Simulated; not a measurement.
# GaCo (Pm-3m): a series of runs, part 3 of 3

The steps go on from the part before.

### 9 Single point, r2SCAN+U, collinear spin, ferromagnetic start, 12.16 Å³/atom (volume scaled by 1.02)

input.yaml reads:

```yaml
crystal:
  lattice:
    - [2.8970601581, 0.0, 0.0]
    - [0.0, 2.8970601581, 0.0]
    - [0.0, 0.0, 2.8970601581]
  atoms:
    - { symbol: Ga, position: [0.5, 0.5, 0.5] }
    - { symbol: Co, position: [0.0, 0.0, 0.0], spin: 2.0 }
hamiltonian:
  xc: r2scan
  pseudopotentials: { kind: paw }
  hubbard:
    sites: [{ species: Co, l: d, u_eff: 6.2 }]
    projectors: all-electron-atomic
magnetization:
  spin_polarized: true
kpoints:
  mp_grid: { grid: [9, 9, 9] }
scf:
  occupations: { method: tetrahedron }
output:
  forces: true
  stress: true
```

Potentials or basis: built-in PAW.

On the command line:

```sh
$ dft run input.yaml --threads 1 --pin off --max-ram 2560MiB --backend cpu --events-out ev --progress --plain --runs-dir out
```

Wall time 34 s (1 thread of Intel Xeon Platinum 8375C at 2.90GHz (Ice Lake), shared host); peak memory 0.81 GiB.

It converged, with:

```yaml
Free_energy: -8919.5356 eV
Pressure: 25.5 GPa
Band_gap_on_the_k_mesh: none (metal or under the smearing width)
Net_moment: 1.89 μB per cell
Absolute_moment: 1.98 μB per cell
Site_moments: Ga -0.02; Co +1.86 μB
```

Caveat: the magnetic or orbital state may not be the lowest; the PAW data sets come from PBE, with cores solved anew for the run's functional, which leaves a small shift of forces and pressure; the U is typed as a test and isn't derived for this compound; with tetrahedron occupations forces and stress needn't match the slope of the energy.

### 10 Single point, r2SCAN+U, collinear spin, ferromagnetic start, 12.40 Å³/atom (volume scaled by 1.04)

input.yaml: that of step 9 with these lines changed.

```diff
@@ -2,5 +2,5 @@
   lattice:
-    - [2.8970601581, 0.0, 0.0]
-    - [0.0, 2.8970601581, 0.0]
-    - [0.0, 0.0, 2.8970601581]
+    - [2.9158727642, 0.0, 0.0]
+    - [0.0, 2.9158727642, 0.0]
+    - [0.0, 0.0, 2.9158727642]
   atoms:
@@ -23 +23,5 @@
   stress: true
+  write_density: true
+  write_potential: true
+  elf: true
+  volumetric_format: npy
```

On the command line:

```sh
$ dft run input.yaml --threads 1 --pin off --max-ram 2560MiB --backend cpu --events-out ev --progress --plain --runs-dir out
```

Run time: 38 s. Hardware: 1 thread of Intel Xeon Platinum 8375C at 2.90GHz (Ice Lake), shared host; peak memory 0.85 GiB.

Results (log left out):

* Free energy: -8919.6099 eV
* Pressure: 22.1 GPa
* Band gap on the k mesh: none (metal or under the smearing width)
* Net moment: 1.93 μB per cell
* Absolute moment: 2.00 μB per cell
* Site moments: Ga -0.02; Co +1.88 μB

Caveat: the magnetic or orbital state may not be the lowest; the PAW data sets come from PBE, with cores solved anew for the run's functional, which leaves a small shift of forces and pressure; the U is typed as a test and isn't derived for this compound; with tetrahedron occupations forces and stress needn't match the slope of the energy.

### 11 Single point, r2SCAN+U, collinear spin, ferromagnetic start, 12.63 Å³/atom (volume scaled by 1.06)

input.yaml: that of step 10 with these lines changed.

```diff
@@ -2,5 +2,5 @@
   lattice:
-    - [2.9158727642, 0.0, 0.0]
-    - [0.0, 2.9158727642, 0.0]
-    - [0.0, 0.0, 2.9158727642]
+    - [2.9344457029, 0.0, 0.0]
+    - [0.0, 2.9344457029, 0.0]
+    - [0.0, 0.0, 2.9344457029]
   atoms:
@@ -23,5 +23 @@
   stress: true
-  write_density: true
-  write_potential: true
-  elf: true
-  volumetric_format: npy
```

On the command line:

```sh
$ dft run input.yaml --threads 1 --pin off --max-ram 2560MiB --backend cpu --events-out ev --progress --plain --runs-dir out
```

Wall time 41 s (1 thread of Intel Xeon Platinum 8375C at 2.90GHz (Ice Lake), shared host); peak memory 0.85 GiB.

The run converged. Its results:

- Free energy: -8919.6758 eV
- Pressure: 18.9 GPa
- Band gap on the k mesh: none (metal or under the smearing width)
- Net moment: 1.95 μB per cell
- Absolute moment: 2.01 μB per cell
- Site moments: Ga -0.01; Co +1.90 μB

Caveat: the magnetic or orbital state may not be the lowest; the PAW data sets come from PBE, with cores solved anew for the run's functional, which leaves a small shift of forces and pressure; the U is typed as a test and isn't derived for this compound; with tetrahedron occupations forces and stress needn't match the slope of the energy.

### 12 Equation of state, r2SCAN+U, collinear spin, ferromagnetic start

Potentials or basis: built-in PAW.

No new run: the results of the series are fitted here.

What came out:

```
Equilibrium volume : outside the volumes run
```

Energy against volume, from the lowest point:
| volume (Å³/atom) | energy (meV/atom) |
| --- | --- |
| 11.204 | 265.78 |
| 11.442 | 208.29 |
| 11.681 | 157.16 |
| 11.919 | 111.94 |
| 12.157 | 70.09 |
| 12.396 | 32.94 |
| 12.634 | 0.00 |

Caveat: the magnetic or orbital state may not be the lowest; the PAW data sets were made with another functional, which shifts forces and pressure a little; the U is typed as a test and isn't derived for this compound.

### 13 For comparison

An earlier run on the cell as given: functional PBE; potentials or basis built-in PAW; cutoff 420 eV (not typed: the program's choice for these potentials); k mesh 9 × 9 × 9; occupations fermi-dirac, width 0.05 eV; collinear spin, ferromagnetic start; starting moments [0.0, 2.0] μB.

- Pressure: 0.7 GPa
- Band gap on the k mesh: none (metal or under the smearing width)
- Net moment: 0.00 μB per cell
- Absolute moment: 0.00 μB per cell

### 14 The runs side by side

| task | level | potentials or basis | spin | U | cell | cutoff (eV) | smearing | hubbard projectors | gap on the mesh (eV) | pressure (GPa) | moment (μB) |
| --- | --- | --- | --- | --- | --- | --- | --- | --- | --- | --- | --- |
| relaxation of cell and atoms | PBEsol+U | PseudoDojo standard (PBEsol files) | collinear, ferromagnetic start | Co d U = 5.3 eV | relaxed from: volume scaled by 1.15 | 1306 | fermi-dirac 0.05 eV | all-electron-atomic | none | 0.0 | 1.78 |
| density of states | LDA+U | PseudoDojo standard (LDA files) | collinear, random start | Co d U = 4 eV | as given | 1306 | fermi-dirac 0.15 eV | ortho-atomic | none | -11.9 | 0.65 |
| equation of state | r2SCAN+U | built-in PAW | collinear, ferromagnetic start | Co d U = 6.2 eV | as given | 500 | tetrahedron | all-electron-atomic | - | - | - |

Alike in all rows: k mesh 9 × 9 × 9.

Caveats: the magnetic or orbital state may not be the lowest; the U is typed as a test and isn't derived for this compound; the plane-wave basis is chosen anew once the cell has moved, so the energies of steps on either side of that aren't comparable (some runs); the PAW data sets were made with another functional, which shifts forces and pressure a little (some runs).

Total energies depend on the potentials used, so only differences within one code and one set of settings carry meaning.
